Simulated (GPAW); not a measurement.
# MgO (Fm-3m) in GPAW: a series of runs, part 2 of 2

GPAW 26.7.0. The steps go on from the part before.

### Step 5. Relaxation of cell and atoms, PBE

File run.py:

```python
from ase import Atoms
from ase.filters import FrechetCellFilter
from ase.io import write
from ase.optimize import LBFGS
from gpaw import GPAW, PW

atoms = Atoms(['Mg', 'O'],
              cell=[[0.0, 2.0970013927, 2.0970013927],
                    [2.0970013927, 0.0, 2.0970013927],
                    [2.0970013927, 2.0970013927, 0.0]],
              scaled_positions=[[0.0, 0.0, 0.0],
                                [0.5, 0.5, 0.5]],
              pbc=True)

calc = GPAW(mode=PW(800),
            xc='PBE',
            kpts={'size': (11, 11, 11), 'gamma': True},
            occupations={'name': 'fermi-dirac', 'width': 0.05},
            nbands=16,
            convergence={'density': 1e-05, 'forces': 0.0001},
            maxiter=150,
            txt='gpaw.txt')
atoms.calc = calc
opt = LBFGS(FrechetCellFilter(atoms), trajectory='relax.traj', logfile='-')
done = opt.run(fmax=0.02, steps=100)
calc.write('gs.gpw')
write('result.traj', atoms)
print('Converged:', done)
print('Cell:', atoms.cell.cellpar().round(4))
print('Volume:', round(atoms.get_volume(), 4))
print(atoms.get_scaled_positions().round(5))
```

Potentials or basis: GPAW PAW data sets (gpaw-data 1.2.1), pw.

Command:

```bash
> OMP_NUM_THREADS=1 python run.py
```

gpaw.txt:

```text
__  _  _
 | _ |_)|_||  |
 |__||  | ||/\| - 26.7.0

Input parameters:
  mode=PW(ecut=800.0),
  convergence={'density': 1e-05, 'forces': 0.0001},
  kpts=MonkhorstPack(size=(11, 11, 11), gamma=True),
  maxiter=150,
  nbands=16,
  occupations=Occupations(name='fermi-dirac', width=0.05),
  xc=XC(name='PBE')

Diagonalizing LCAO Hamiltonian
Converting LCAO to pw mode

              O

       Mg

Atoms  # Å, Bohr magnetons
|   | symbol |        x |        y |        z |    initial magnetic moments |
|---|--------|----------|----------|----------|-----------------------------|
| 0 |     Mg | 0.000000 | 0.000000 | 0.000000 | ( 0.0000,  0.0000,  0.0000) |
| 1 |      O | 2.097001 | 2.097001 | 2.097001 | ( 0.0000,  0.0000,  0.0000) |

Unit cell  # Å
| periodic |        x |        y |        z |  lengths |    angles |
|----------|----------|----------|----------|----------|-----------|
|      yes | 0.000000 | 2.097001 | 2.097001 | 2.965608 | 60.000000 |
|      yes | 2.097001 | 0.000000 | 2.097001 | 2.965608 | 60.000000 |
|      yes | 2.097001 | 2.097001 | 0.000000 | 2.965608 | 60.000000 |

Number of symmetries: 48
Symmetry operations  # r_c * U_cc + t_c -> r_c
|    | kind |            matrix            |
|----|------|------------------------------|
|  0 |  σ   |  1, 0, 0,  1, 0,-1,  1,-1, 0 |
|  1 |  C2  |  1, 0, 0,  1,-1, 0,  1, 0,-1 |
|  2 |  E   |  1, 0, 0,  0, 1, 0,  0, 0, 1 |
|  3 |  σ   |  1, 0, 0,  0, 0, 1,  0, 1, 0 |
|  4 |  C4  |  1, 0,-1,  1, 0, 0,  1,-1, 0 |
|  5 |  S6  |  1, 0,-1,  1,-1, 0,  1, 0, 0 |
|  6 |  σ   |  1, 0,-1,  0, 1,-1,  0, 0,-1 |
|  7 |  C3  |  1, 0,-1,  0, 0,-1,  0, 1,-1 |
|  8 |  S6  |  1,-1, 0,  1, 0, 0,  1, 0,-1 |
[... 229 lines left out ...]
Stress tensor  # eV/Ang^3
|         x |         y |         z |
|-----------|-----------|-----------|
| -0.043482 |  0.000000 |  0.000000 |
|  0.000000 | -0.043482 | -0.000000 |
|  0.000000 | -0.000000 | -0.043482 |

Forces  # eV/Ang
|       x |        y |        z |
|---------|----------|----------|
| 0.00000 | -0.00000 | -0.00000 |  # Mg   0
| 0.00000 | -0.00000 |  0.00000 |  # O    1

Interpolating wave functions to new cell

              O

       Mg

Atoms  # Å, Bohr magnetons
|   | symbol |        x |         y |         z |    initial magnetic moments |
|---|--------|----------|-----------|-----------|-----------------------------|
| 0 |     Mg | 0.000000 | -0.000000 | -0.000000 | ( 0.0000,  0.0000,  0.0000) |
| 1 |      O | 2.103016 |  2.103016 |  2.103016 | ( 0.0000,  0.0000,  0.0000) |

Unit cell  # Å
| periodic |         x |        y |        z |  lengths |    angles |
|----------|-----------|----------|----------|----------|-----------|
|      yes | -0.000000 | 2.103016 | 2.103016 | 2.974114 | 60.000000 |
|      yes |  2.103016 | 0.000000 | 2.103016 | 2.974114 | 60.000000 |
|      yes |  2.103016 | 2.103016 | 0.000000 | 2.974114 | 60.000000 |

Number of symmetries: 48
Symmetry operations  # r_c * U_cc + t_c -> r_c
|    | kind |            matrix            |
|----|------|------------------------------|
|  0 |  σ   |  1, 0, 0,  1, 0,-1,  1,-1, 0 |
|  1 |  C2  |  1, 0, 0,  1,-1, 0,  1, 0,-1 |
|  2 |  E   |  1, 0, 0,  0, 1, 0,  0, 0, 1 |
|  3 |  σ   |  1, 0, 0,  0, 0, 1,  0, 1, 0 |
|  4 |  C4  |  1, 0,-1,  1, 0, 0,  1,-1, 0 |
|  5 |  S6  |  1, 0,-1,  1,-1, 0,  1, 0, 0 |
|  6 |  σ   |  1, 0,-1,  0, 1,-1,  0, 0,-1 |
|  7 |  C3  |  1, 0,-1,  0, 0,-1,  0, 1,-1 |
|  8 |  S6  |  1,-1, 0,  1, 0, 0,  1, 0,-1 |
[... 227 lines left out ...]
Stress tensor  # eV/Ang^3
|         x |         y |         z |
|-----------|-----------|-----------|
| -0.034034 | -0.000000 | -0.000000 |
| -0.000000 | -0.034034 |  0.000000 |
| -0.000000 |  0.000000 | -0.034034 |

Forces  # eV/Ang
|       x |        y |        z |
|---------|----------|----------|
| 0.00000 |  0.00000 |  0.00000 |  # Mg   0
| 0.00000 | -0.00000 | -0.00000 |  # O    1

Interpolating wave functions to new cell

              O

       Mg

Atoms  # Å, Bohr magnetons
|   | symbol |        x |         y |         z |    initial magnetic moments |
|---|--------|----------|-----------|-----------|-----------------------------|
| 0 |     Mg | 0.000000 | -0.000000 | -0.000000 | ( 0.0000,  0.0000,  0.0000) |
| 1 |      O | 2.125723 |  2.125723 |  2.125723 | ( 0.0000,  0.0000,  0.0000) |

Unit cell  # Å
| periodic |        x |         y |         z |  lengths |    angles |
|----------|----------|-----------|-----------|----------|-----------|
|      yes | 0.000000 |  2.125723 |  2.125723 | 3.006227 | 60.000000 |
|      yes | 2.125723 | -0.000000 |  2.125723 | 3.006227 | 60.000000 |
|      yes | 2.125723 |  2.125723 | -0.000000 | 3.006227 | 60.000000 |

Number of symmetries: 48
Symmetry operations  # r_c * U_cc + t_c -> r_c
|    | kind |            matrix            |
|----|------|------------------------------|
|  0 |  σ   |  1, 0, 0,  1, 0,-1,  1,-1, 0 |
|  1 |  C2  |  1, 0, 0,  1,-1, 0,  1, 0,-1 |
|  2 |  E   |  1, 0, 0,  0, 1, 0,  0, 0, 1 |
|  3 |  σ   |  1, 0, 0,  0, 0, 1,  0, 1, 0 |
|  4 |  C4  |  1, 0,-1,  1, 0, 0,  1,-1, 0 |
|  5 |  S6  |  1, 0,-1,  1,-1, 0,  1, 0, 0 |
|  6 |  σ   |  1, 0,-1,  0, 1,-1,  0, 0,-1 |
|  7 |  C3  |  1, 0,-1,  0, 0,-1,  0, 1,-1 |
|  8 |  S6  |  1,-1, 0,  1, 0, 0,  1, 0,-1 |
[... 228 lines left out ...]
Stress tensor  # eV/Ang^3
|         x |         y |         z |
|-----------|-----------|-----------|
| -0.001379 | -0.000000 | -0.000000 |
| -0.000000 | -0.001379 |  0.000000 |
| -0.000000 |  0.000000 | -0.001379 |

Forces  # eV/Ang
|        x |       y |       z |
|----------|---------|---------|
|  0.00000 | 0.00000 | 0.00000 |  # Mg   0
| -0.00000 | 0.00000 | 0.00000 |  # O    1

# Writing to gs.gpw (mode='')
```

It took 20 s on 1 thread of Intel Xeon 6975P-C (Granite Rapids), shared host; peak memory 0.2 GiB.

Results:

* Free energy: -12.2132 eV
* Relaxed volume: 9.61 Å³/atom
* Relaxed cell: a = 3.006 Å, b = 3.006 Å, c = 3.006 Å, α = 60.00°, β = 60.00°, γ = 60.00°
* Space group after relaxing (to 0.05 Å): Fm-3m (No. 225)
* Energy gained by relaxing: 8.7 meV/atom
* Ionic steps: 3
* Pressure after relaxing: 0.2 GPa
* Band gap on the k mesh: 4.50 eV, direct

Step by step:
| step | energy change (eV) | largest force (eV/Å) | pressure (GPa) | volume (Å³) |
| --- | --- | --- | --- | --- |
| 1 | 0.0000 | 0.0000 | 6.97 | 18.44 |
| 2 | -0.0063 | 0.0000 | 5.45 | 18.60 |
| 3 | -0.0174 | 0.0000 | 0.22 | 19.21 |

Final structure:
```
CELL_PARAMETERS angstrom
0.00000 2.12572 2.12572
2.12572 0.00000 2.12572
2.12572 2.12572 0.00000
ATOMIC_POSITIONS crystal
Mg 0.00000 0.00000 0.00000
O 0.50000 0.50000 0.50000
```

Caveat: the real-space grid changes only in steps as the cell moves. Expect the measured gap to be larger: semilocal functionals such as PBE lack the derivative discontinuity.

### Step 6. Relaxation of cell and atoms, LDA

File run.py:

```python
from ase.filters import FrechetCellFilter
from ase.io import read, write
from ase.optimize import FIRE
from gpaw import GPAW, PW

atoms = read('POSCAR')

calc = GPAW(mode=PW(800),
            xc='LDA',
            kpts={'size': (11, 11, 11), 'gamma': True},
            occupations={'name': 'fermi-dirac', 'width': 0.05},
            nbands=16,
            convergence={'density': 1e-05, 'forces': 0.0001},
            maxiter=150,
            txt='gpaw.txt')
atoms.calc = calc
opt = FIRE(FrechetCellFilter(atoms), trajectory='relax.traj', logfile='-')
done = opt.run(fmax=0.02, steps=40)
calc.write('gs.gpw')
write('result.traj', atoms)
print('Converged:', done)
print('Cell:', atoms.cell.cellpar().round(4))
print('Volume:', round(atoms.get_volume(), 4))
print(atoms.get_scaled_positions().round(5))
```

File POSCAR:

```
MgO
1.0
    0.0000000000      2.0970013927      2.0970013927
    2.0970013927      0.0000000000      2.0970013927
    2.0970013927      2.0970013927      0.0000000000
Mg O
1 1
Direct
    0.0000000000      0.0000000000      0.0000000000
    0.5000000000      0.5000000000      0.5000000000
```

Potentials or basis: the program's PAW data sets (release 1.2.1) made for this functional, pw.

Command:

```bash
> OMP_NUM_THREADS=1 python run.py
```

gpaw.txt:

```text
__  _  _
 | _ |_)|_||  |
 |__||  | ||/\| - 26.7.0

Input parameters:
  mode=PW(ecut=800.0),
  convergence={'density': 1e-05, 'forces': 0.0001},
  kpts=MonkhorstPack(size=(11, 11, 11), gamma=True),
  maxiter=150,
  nbands=16,
  occupations=Occupations(name='fermi-dirac', width=0.05),
  xc=XC(name='LDA')

Diagonalizing LCAO Hamiltonian
Converting LCAO to pw mode

              O

       Mg

Atoms  # Å, Bohr magnetons
|   | symbol |        x |        y |        z |    initial magnetic moments |
|---|--------|----------|----------|----------|-----------------------------|
| 0 |     Mg | 0.000000 | 0.000000 | 0.000000 | ( 0.0000,  0.0000,  0.0000) |
| 1 |      O | 2.097001 | 2.097001 | 2.097001 | ( 0.0000,  0.0000,  0.0000) |

Unit cell  # Å
| periodic |        x |        y |        z |  lengths |    angles |
|----------|----------|----------|----------|----------|-----------|
|      yes | 0.000000 | 2.097001 | 2.097001 | 2.965608 | 60.000000 |
|      yes | 2.097001 | 0.000000 | 2.097001 | 2.965608 | 60.000000 |
|      yes | 2.097001 | 2.097001 | 0.000000 | 2.965608 | 60.000000 |

Number of symmetries: 48
Symmetry operations  # r_c * U_cc + t_c -> r_c
|    | kind |            matrix            |
|----|------|------------------------------|
|  0 |  σ   |  1, 0, 0,  1, 0,-1,  1,-1, 0 |
|  1 |  C2  |  1, 0, 0,  1,-1, 0,  1, 0,-1 |
|  2 |  E   |  1, 0, 0,  0, 1, 0,  0, 0, 1 |
|  3 |  σ   |  1, 0, 0,  0, 0, 1,  0, 1, 0 |
|  4 |  C4  |  1, 0,-1,  1, 0, 0,  1,-1, 0 |
|  5 |  S6  |  1, 0,-1,  1,-1, 0,  1, 0, 0 |
|  6 |  σ   |  1, 0,-1,  0, 1,-1,  0, 0,-1 |
|  7 |  C3  |  1, 0,-1,  0, 0,-1,  0, 1,-1 |
|  8 |  S6  |  1,-1, 0,  1, 0, 0,  1, 0,-1 |
[... 224 lines left out ...]
Gap: 4.802 eV
Transition (v -> c):
  (s=0, k=0, n=7, [0.00, 0.00, 0.00]) -> (s=0, k=0, n=8, [0.00, 0.00, 0.00])
No difference between direct/indirect transitions

Stress tensor  # eV/Ang^3
|        x |         y |         z |
[... 1665 lines left out ...]
|  1 |  C2  |  1, 0, 0,  1,-1, 0,  1, 0,-1 |
|  2 |  E   |  1, 0, 0,  0, 1, 0,  0, 0, 1 |
|  3 |  σ   |  1, 0, 0,  0, 0, 1,  0, 1, 0 |
|  4 |  C4  |  1, 0,-1,  1, 0, 0,  1,-1, 0 |
|  5 |  S6  |  1, 0,-1,  1,-1, 0,  1, 0, 0 |
|  6 |  σ   |  1, 0,-1,  0, 1,-1,  0, 0,-1 |
|  7 |  C3  |  1, 0,-1,  0, 0,-1,  0, 1,-1 |
|  8 |  S6  |  1,-1, 0,  1, 0, 0,  1, 0,-1 |
[... 226 lines left out ...]
Stress tensor  # eV/Ang^3
|         x |         y |         z |
|-----------|-----------|-----------|
| -0.002742 | -0.000000 | -0.000000 |
| -0.000000 | -0.002742 |  0.000000 |
| -0.000000 |  0.000000 | -0.002742 |

Forces  # eV/Ang
|        x |       y |        z |
|----------|---------|----------|
|  0.00000 | 0.00000 | -0.00000 |  # Mg   0
| -0.00000 | 0.00000 | -0.00000 |  # O    1

Interpolating wave functions to new cell

              O

       Mg

Atoms  # Å, Bohr magnetons
|   | symbol |         x |         y |         z |    initial magnetic moments |
|---|--------|-----------|-----------|-----------|-----------------------------|
| 0 |     Mg | -0.000000 | -0.000000 | -0.000000 | ( 0.0000,  0.0000,  0.0000) |
| 1 |      O |  2.079979 |  2.079979 |  2.079979 | ( 0.0000,  0.0000,  0.0000) |

Unit cell  # Å
| periodic |         x |         y |         z |  lengths |    angles |
|----------|-----------|-----------|-----------|----------|-----------|
|      yes | -0.000000 |  2.079979 |  2.079979 | 2.941534 | 60.000000 |
|      yes |  2.079979 | -0.000000 |  2.079979 | 2.941534 | 60.000000 |
|      yes |  2.079979 |  2.079979 | -0.000000 | 2.941534 | 60.000000 |

Number of symmetries: 48
Symmetry operations  # r_c * U_cc + t_c -> r_c
|    | kind |            matrix            |
|----|------|------------------------------|
|  0 |  σ   |  1, 0, 0,  1, 0,-1,  1,-1, 0 |
|  1 |  C2  |  1, 0, 0,  1,-1, 0,  1, 0,-1 |
|  2 |  E   |  1, 0, 0,  0, 1, 0,  0, 0, 1 |
|  3 |  σ   |  1, 0, 0,  0, 0, 1,  0, 1, 0 |
|  4 |  C4  |  1, 0,-1,  1, 0, 0,  1,-1, 0 |
|  5 |  S6  |  1, 0,-1,  1,-1, 0,  1, 0, 0 |
|  6 |  σ   |  1, 0,-1,  0, 1,-1,  0, 0,-1 |
|  7 |  C3  |  1, 0,-1,  0, 0,-1,  0, 1,-1 |
|  8 |  S6  |  1,-1, 0,  1, 0, 0,  1, 0,-1 |
[... 245 lines left out ...]
Atoms  # Å, Bohr magnetons
|   | symbol |         x |         y |         z |    initial magnetic moments |
|---|--------|-----------|-----------|-----------|-----------------------------|
| 0 |     Mg | -0.000000 | -0.000000 | -0.000000 | ( 0.0000,  0.0000,  0.0000) |
| 1 |      O |  2.080330 |  2.080330 |  2.080330 | ( 0.0000,  0.0000,  0.0000) |

Unit cell  # Å
| periodic |         x |         y |        z |  lengths |    angles |
|----------|-----------|-----------|----------|----------|-----------|
|      yes | -0.000000 |  2.080330 | 2.080330 | 2.942031 | 60.000000 |
|      yes |  2.080330 | -0.000000 | 2.080330 | 2.942031 | 60.000000 |
|      yes |  2.080330 |  2.080330 | 0.000000 | 2.942031 | 60.000000 |

Number of symmetries: 48
Symmetry operations  # r_c * U_cc + t_c -> r_c
|    | kind |            matrix            |
|----|------|------------------------------|
|  0 |  σ   |  1, 0, 0,  1, 0,-1,  1,-1, 0 |
|  1 |  C2  |  1, 0, 0,  1,-1, 0,  1, 0,-1 |
|  2 |  E   |  1, 0, 0,  0, 1, 0,  0, 0, 1 |
|  3 |  σ   |  1, 0, 0,  0, 0, 1,  0, 1, 0 |
|  4 |  C4  |  1, 0,-1,  1, 0, 0,  1,-1, 0 |
|  5 |  S6  |  1, 0,-1,  1,-1, 0,  1, 0, 0 |
|  6 |  σ   |  1, 0,-1,  0, 1,-1,  0, 0,-1 |
|  7 |  C3  |  1, 0,-1,  0, 0,-1,  0, 1,-1 |
|  8 |  S6  |  1,-1, 0,  1, 0, 0,  1, 0,-1 |
[... 233 lines left out ...]
Forces  # eV/Ang
|       x |        y |        z |
|---------|----------|----------|
| 0.00000 | -0.00000 | -0.00000 |  # Mg   0
| 0.00000 |  0.00000 | -0.00000 |  # O    1

# Writing to gs.gpw (mode='')
```

It took 48 s on 1 thread of Intel Xeon 6975P-C (Granite Rapids), shared host; peak memory 0.26 GiB.

Results:

| Quantity | Value |
| --- | --- |
| Free energy | -13.5948 eV |
| Relaxed volume | 9.00 Å³/atom |
| Relaxed cell | a = 2.942 Å, b = 2.942 Å, c = 2.942 Å, α = 60.00°, β = 60.00°, γ = 60.00° |
| Space group after relaxing (to 0.05 Å) | Fm-3m (No. 225) |
| Energy gained by relaxing | 2.2 meV/atom |
| Ionic steps | 10 |
| Pressure after relaxing | 0.3 GPa |
| Band gap on the k mesh | 5.04 eV, direct |

The path:
```
step  energy change (eV)  largest force (eV/Å)  pressure (GPa)  volume (Å³)
   1              0.0000                0.0000           -3.69        18.44
   2             -0.0012                0.0000           -3.19        18.38
   3             -0.0029                0.0000           -2.23        18.28
   4             -0.0042                0.0000           -0.92        18.13
   5             -0.0043                0.0000            0.56        17.98
   6             -0.0043                0.0000            0.54        17.98
   7             -0.0043                0.0000            0.50        17.98
   8             -0.0043                0.0000            0.44        17.99
   9             -0.0043                0.0000            0.36        18.00
  10             -0.0043                0.0000            0.28        18.01
```

Final structure:
```
Mg O
1.0
     0.00000    2.08033    2.08033
     2.08033    0.00000    2.08033
     2.08033    2.08033    0.00000
Mg O
1 1
Cartesian
  0.0000 0.0000 0.0000
  2.0803 2.0803 2.0803
```

Caveat: the real-space grid changes only in steps as the cell moves.

### Step 7. The runs side by side

```tsv
task	level	potentials or basis	cell	smearing	optimizer	fmax	max steps	convergence	gap on the mesh (eV)	pressure (GPa)	relaxed volume (Å³/atom)
relaxation of cell and atoms	PBE+D3(BJ)	GPAW PAW data sets (gpaw-data 1.2.1), pw	relaxed	fermi-dirac 0.05 eV	LBFGS	0.02 eV/Å	40	density=1e-05 forces=0.0001	4.80	0.0	9.31
relaxation of cell and atoms	PBE+D4	GPAW PAW data sets (gpaw-data 1.2.1), pw	relaxed	fermi-dirac 0.05 eV	BFGS	0.02 eV/Å	60	density=1e-05 forces=0.0001	4.68	0.1	9.43
single point	PBE	GPAW PAW data sets (gpaw-data 1.2.1), pw	as given	gaussian 0.011 eV	-	-	-	-	4.89	7.0	-
relaxation of cell and atoms	PBE	GPAW PAW data sets (gpaw-data 1.2.1), pw	relaxed	fermi-dirac 0.05 eV	LBFGS	0.02 eV/Å	100	density=1e-05 forces=0.0001	4.50	0.2	9.61
relaxation of cell and atoms	LDA	the program's PAW data sets (release 1.2.1) made for this functional, pw	relaxed	fermi-dirac 0.05 eV	FIRE	0.02 eV/Å	40	density=1e-05 forces=0.0001	5.04	0.3	9.00
```

Alike in all rows: no spin polarisation; k mesh 11 × 11 × 11; cutoff (eV) 800.

Caveats: the real-space grid changes only in steps as the cell moves (some runs).

Total energies depend on the potentials used, so only differences within one code and one set of settings carry meaning.

### Step 8. Against experiment

Step 4. A measured gap of MgO is 7.83 eV (quoted in “Electronic structure of alkaline earth and post-transition metal oxides”, 2009, arxiv:0908.1581); the calculated 4.89 eV misses it by -2.94 eV. The value is that of PBE, without temperature or zero-point motion. Semilocal functionals fall short of measured gaps as a rule. The cell is a database's relaxed one, not the measured one, which moves gaps too.
